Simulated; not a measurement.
## CO2 with Se replacing O: gradients before and after relaxing the atoms

Start: a supercell of CO2 (space group Pna2_1) built from a Materials Project structure (computed, not necessarily an observed phase), with all atoms left at the host's positions.

```cif
data_structure
_symmetry_space_group_name_H-M 'P 1'
_symmetry_Int_Tables_number 1
_cell_length_a 6.7351
_cell_length_b 12.3311
_cell_length_c 11.6220
_cell_angle_alpha 32.489
_cell_angle_beta 79.556
_cell_angle_gamma 67.954
_cell_volume 462.46
loop_
_atom_site_label
_atom_site_type_symbol
_atom_site_fract_x
_atom_site_fract_y
_atom_site_fract_z
_atom_site_occupancy
C1 C 0.83790 0.26438 0.39938 1
C2 C 0.33790 0.76438 0.89938 1
C3 C 0.51438 0.08790 0.24834 1
C4 C 0.01438 0.58790 0.74834 1
C5 C 0.25166 0.35062 0.48562 1
C6 C 0.75166 0.85062 0.98562 1
C7 C 0.10062 0.00166 0.16210 1
C8 C 0.60062 0.50166 0.66210 1
Se9 Se 0.90546 0.14317 0.42225 1
O10 O 0.40546 0.64317 0.92226 1
O11 O 0.39317 0.15546 0.27912 1
O12 O 0.89317 0.65546 0.77912 1
O13 O 0.22088 0.32775 0.60683 1
O14 O 0.72088 0.82774 0.10683 1
O15 O 0.07774 0.97088 0.09454 1
O16 O 0.57774 0.47088 0.59454 1
O17 O 0.77065 0.38645 0.37610 1
O18 O 0.27065 0.88645 0.87610 1
O19 O 0.63645 0.02065 0.21680 1
O20 O 0.13645 0.52065 0.71680 1
O21 O 0.28320 0.37390 0.36355 1
O22 O 0.78320 0.87390 0.86355 1
O23 O 0.12390 0.03320 0.22935 1
O24 O 0.62390 0.53320 0.72935 1
```

Atom numbers follow the list; atoms alike are taken as one site, whose name carries the number of the first.

The numbers come from a DFT calculation (PBE, plane waves and PAW, scalar-relativistic, 420 eV cutoff, Γ-centred 3×3×3 k-points, Fermi–Dirac smearing 0.01 eV).

The largest force at the start is 83 eV/Å. Relaxing the ions at fixed cell moves them by 1.374 Å at most (atom 20, O) and 0.878 Å rms. End positions:

```
CELL_PARAMETERS angstrom
0.00000 3.76682 5.58326
10.99467 0.00000 5.58326
10.99467 3.76682 0.00000
ATOMIC_POSITIONS crystal
C 0.72515 0.39380 0.26384
C 0.23589 0.84697 0.81410
C 0.59542 0.97088 0.36740
C 0.13028 0.52820 0.82194
C 0.13497 0.45883 0.42165
C 0.63816 0.95904 0.92497
C 0.19741 0.88132 0.23878
C 0.73551 0.39097 0.73171
Se 0.89095 0.21393 0.30552
O 0.30391 0.70185 0.86989
O 0.46385 0.01510 0.41540
O 0.96697 0.67116 0.74567
O 0.16578 0.39873 0.56795
O 0.62884 0.91028 0.06557
O 0.14572 0.89721 0.13314
O 0.67099 0.38882 0.64698
O 0.61256 0.51575 0.23654
O 0.16890 0.99117 0.75967
O 0.72691 0.92626 0.31940
O 0.29358 0.38506 0.89787
O 0.10366 0.51954 0.27509
O 0.64808 0.00734 0.78477
O 0.24872 0.86554 0.34467
O 0.79978 0.39426 0.81548
```

```csv
site,atom,moved (Å),first shell before,first shell after,V_zz before (10²¹ V/m²),η before
C1,1,0.942,"1 Se at 1.17 Å, 1 O at 1.18 Å, angle 180°","1 O at 1.17 Å, 1 Se at 1.71 Å, angle 180°",1.07,0.23
C2,2,0.714,"2 O at 1.17–1.18 Å, angle 180°","2 O at 1.17 Å, angle 179°",-2.89,0.01
C7,7,0.821,"2 O at 1.17–1.18 Å, angle 180°","2 O at 1.17 Å, angle 180°",-2.88,0.01
Se,9,0.774,1 C at 1.17 Å,1 C at 1.71 Å,-47.8,0.03
O12,12,0.558,1 C at 1.17 Å,1 C at 1.17 Å,6.94,0.06
O14,14,0.679,1 C at 1.17 Å,1 C at 1.17 Å,6.96,0.10
O16,16,0.641,1 C at 1.17 Å,1 C at 1.17 Å,6.72,0.06
O17,17,1.138,1 C at 1.18 Å,1 C at 1.17 Å,5.94,0.11
O20,20,1.374,1 C at 1.18 Å,1 C at 1.17 Å,7.48,0.03
O21,21,1.204,1 C at 1.18 Å,1 C at 1.17 Å,7.66,0.05
```

Problem. How do the gradients change?

Solution. 

```
site  atom  V_zz after  η after  change of V_zz
  C1     1       -3.43     0.01           -4.50
  C2     2       -2.89     0.01            0.00
  C7     7       -2.92     0.01           -0.04
  Se     9        47.5     0.00          +95.24
 O12    12        6.96     0.03           +0.02
 O14    14        7.14     0.03           +0.18
 O16    16        7.00     0.03           +0.28
 O17    17        2.59     0.05           -3.35
 O20    20        7.18     0.02           -0.30
 O21    21        7.03     0.02           -0.63
```

The largest change of V_zz is on Se, from -47.8 to 47.5. In per cent, |V_zz| changes by 0 to +2 on C, -56 to +4 on O (all sites that start above 0.5, bar those whose gradient vanishes or changes sign or whose main axis turns by over 40°). Where |V_zz| stays above 0.1, η moves most on C1, from 0.23 to 0.01. V_zz changes sign on Se (axis turned by 16°), C1 (axis turned by 14°). The table leaves out 14 of the 24 sites, with |V_zz| up to 7.75; their tensors move by 3.36 at most along any direction. The statements above cover all sites. The host's own positions weren't relaxed first, so part of the change far from the defect can be the host's relaxation.

The defect repeats with the cell of 24 atoms, so it feels its images: sites between two images don't show the values beside a lone defect, and zeros or small values of η there can come from the images' arrangement. C and O carry a gradient in the pure host already, so the values there aren't the defect's effect alone.
Before: Forces reach 0.7 eV/Å even beyond 5.5 Å from the defect, so the host's positions may themselves be off equilibrium. The cell keeps the host's lattice, where the PBE pressure is 11 GPa. The neighbours have not yet relaxed around the defect (largest force 83 eV/Å), so the values at and beside it are those of a strained start, not of the defect in a real crystal.

Cost: of two timed runs behind this (inputs of 24 atoms), the shorter took 55 s of wall time and the longer 8.4 min, on one thread of Intel Xeon 6975P-C (Granite Rapids). Launch command: `dft run input.yaml --threads 1 --pin off --max-ram 3072MiB --backend cpu --events-out ev --progress --plain --runs-dir out`. The machines were shared, and the program was a development build.
